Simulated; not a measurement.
**Property card for NaAlGe**

The calculation used DFT PBE, scalar-relativistic, plane waves, PAW.

Settings: cutoff 420 eV, Γ-centred mesh 8×8×6 on the computed 6-atom cell, Gaussian smearing of 0.10 eV; no spin polarisation.

The structure is relaxed at this level of theory with its symmetry kept. Whether it is the stable form of this composition wasn't checked.

Space group P4/nmm:1 (No. 129). a = 4.189 Å, b = 4.189 Å, c = 7.425 Å, α = 90.00°, β = 90.00°, γ = 90.00°
```json
{"atom": "Na", "site": "2c", "symmetry": "4mm", "x": "0.5000", "y": "0.0000", "z": "0.6393"}
{"atom": "Al", "site": "2a", "symmetry": "-4m2", "x": "0.0000", "y": "0.0000", "z": "0.0000"}
{"atom": "Ge", "site": "2c", "symmetry": "4mm", "x": "0.5000", "y": "0.0000", "z": "0.2151"}
```

| Quantity | Value |
| --- | --- |
| Space group | P4/nmm (No. 129) |
| Volume per atom | 21.72 Å³ |
| Formation energy from the elements' standard states (uncorrected) | -0.197 eV/atom |
| Kohn–Sham band gap | none (metal) |
| Density of states at the Fermi level | 0.40 states/eV per cell |
| Löwdin character within 0.5 eV of the Fermi level | Ge 4p 44 %, Al 3s 21 %, Al 3p 18 %, unprojected 6 % |
| Bulk modulus | 35 GPa |
| Its pressure derivative | 5.3 |
| Bader charges (e) | Na (2 in the cell) 0.79, Al (2 in the cell) 1.33, Ge (2 in the cell) -2.12 |

Time and hardware: 12 of the runs behind this took 1.4 s to 1.7 min of wall time each (median 66 s), on one thread (processor not recorded). Of these: PBE fixed-volume relaxation (7 runs), 50 to 91 s each; PBE cell relaxation, 91 s; PBE single point, 1.7 min. This isn't a like-for-like benchmark. The program was a development build.
